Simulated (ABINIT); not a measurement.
Sn2Ir: band structure with LDA

Sn2Ir:

```xyz
3
Lattice="0.0000 3.1690 3.1690 3.1690 0.0000 3.1690 3.1690 3.1690 0.0000" Properties=species:S:1:pos:R:3 pbc="T T T"
Ir    0.0000    0.0000    0.0000
Sn    4.7535    4.7535    4.7535
Sn    1.5845    1.5845    1.5845
```

```yaml
Program: ABINIT 10.8.3 (patched build)
Task: band structure
Functional: LDA
Potentials_or_basis: JTH PAW PBE v2.0
Cutoff: 707 eV
k_mesh: 7 × 7 × 7
Occupations: fermi-dirac, width 0.05 eV
Spin: no spin polarisation
Fine-grid_cutoff: 1306.15 eV
```

```json
{
  "Pressure": "-2.7 GPa",
  "Band gap on the k mesh": "none (metal or under the smearing width)",
  "Valence electrons inside the program's atomic spheres": "Ir 13.64; Sn 12.02"
}
```

Levels at the corners of the path, in eV from the Fermi level:
| point | band 18 | band 19 | band 20 | band 21 | band 22 | band 23 | band 24 | band 25 | band 26 | band 27 |
| --- | --- | --- | --- | --- | --- | --- | --- | --- | --- | --- |
| Γ | -2.36 | -2.07 | -2.07 | 3.64 | 3.64 | 3.64 | 3.96 | 3.96 | 3.96 | 4.67 |
| X | -2.89 | -2.45 | -2.45 | -2.12 | -1.92 | 1.28 | 3.39 | 5.62 | 8.15 | 8.15 |
| W | -2.46 | -2.46 | -2.43 | -1.96 | -0.75 | 3.39 | 3.39 | 5.31 | 5.82 | 5.96 |
| K | -3.02 | -2.67 | -2.15 | -1.47 | -1.13 | 1.88 | 4.70 | 5.59 | 5.64 | 6.05 |
| Γ | -2.36 | -2.07 | -2.07 | 3.64 | 3.64 | 3.64 | 3.96 | 3.96 | 3.96 | 4.67 |
| L | -2.87 | -2.00 | -2.00 | 0.00 | 0.00 | 1.27 | 2.53 | 4.21 | 4.21 | 5.61 |
| U | -3.02 | -2.67 | -2.15 | -1.47 | -1.13 | 1.88 | 4.70 | 5.59 | 5.64 | 6.05 |
| W | -2.46 | -2.46 | -2.43 | -1.96 | -0.75 | 3.39 | 3.39 | 5.31 | 5.82 | 5.96 |
| L | -2.87 | -2.00 | -2.00 | 0.00 | 0.00 | 1.27 | 2.53 | 4.21 | 4.21 | 5.61 |
| K | -3.02 | -2.67 | -2.15 | -1.47 | -1.13 | 1.88 | 4.70 | 5.59 | 5.64 | 6.05 |

Run time: 3.9 min on 1 thread of Arm Neoverse V2, on a shared host, peak memory 0.22 GiB.

Caveat: the PAW data sets were made with another functional, which shifts forces and pressure a little; spin-orbit coupling is left out, which moves the levels of the heavy elements.
